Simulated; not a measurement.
# An elastic constant from a strain scan in Te2Rh

Level of theory: DFT PBE+D3(BJ), scalar-relativistic, plane waves, PAW. Settings: plane waves to 420 eV, k-mesh 15×15×10 (Γ-centred), Gaussian smearing 0.15 eV. No spin polarisation. Energies are free energies at this smearing, counted from the undisturbed cell; pressure is positive in compression.

Reference structure (as given, not relaxed at this level; it stands at 0.1 GPa, and it needn't be the usual structure):

```
Te Rh
1.0
     3.92000    0.00000    0.00000
    -1.96000    3.39482    0.00000
     0.00000    0.00000    5.41000
Te Rh
2 1
Direct
  0.33333 0.66667 0.25000
  0.66667 0.33333 0.75000
  0.00000 0.00000 0.00000
```

The cell is strained by ε times the Voigt pattern (0, 0, 1, 0, 0, 0) (xx, yy, zz, yz, xz, xy; engineering shear) with fractional coordinates fixed. The cell holds 3 atoms in V0 = 71.99 Å³. The stress column is τ = (1/V0) dE/dε, got from the stress tensor σ (compression positive) at each point as −det(1 + εP) σ : P(1 + εP)⁻¹, with P the pattern as a tensor.

| ε | ΔE (meV/atom) | τ (GPa) |
| --- | --- | --- |
| -0.0200 | ? | ? |
| -0.0100 | 0.085 | -0.536 |
| 0.0000 | 0.000 | 0.418 |
| 0.0050 | 0.488 | 0.881 |
| 0.0150 | 2.487 | 1.781 |

Q: Which combination of elastic constants does this scan measure, and how large is it?

A: For small ε, τ = τ0 + Kε with K = pᵀCp, which for this pattern is C33 in the Cartesian frame shown. The parabola through τ at ε = -0.0100, 0 and 0.0050 has slope K = 94 GPa at zero. The energies per cell, E = NΔE, of the same two points give K = 2[E(ε₊)/ε₊ − E(ε₋)/ε₋]/[(ε₊ − ε₋)V0] = 95 GPa, in agreement. These are clamped-ion values.

Q: Predict the withheld row at ε = -0.0200 from the harmonic law, and compare.

A: ΔE = V0(τ0 ε + Kε²/2)/N = 1.550 meV/atom and τ = -1.45 GPa. The calculation gives 1.626 meV/atom and -1.53 GPa, a miss of 4.9 % of the harmonic energy, so the harmonic law still holds here.

Forces appear on the atoms along this scan, and letting them relax would lower the energy and soften the response. In a metal these slopes depend on the k mesh and the smearing.

Timing: 5 of the runs behind this (PBE+D3(BJ) single point; inputs of 3 atoms) needed 26 to 28 s of wall time each (median 27 s), on one thread (processor not recorded). Launch command: `dft run input.yaml --threads 1 --pin off --max-ram 1228MiB --backend cpu --events-out ev --progress --plain --runs-dir out`. The program was a development build.
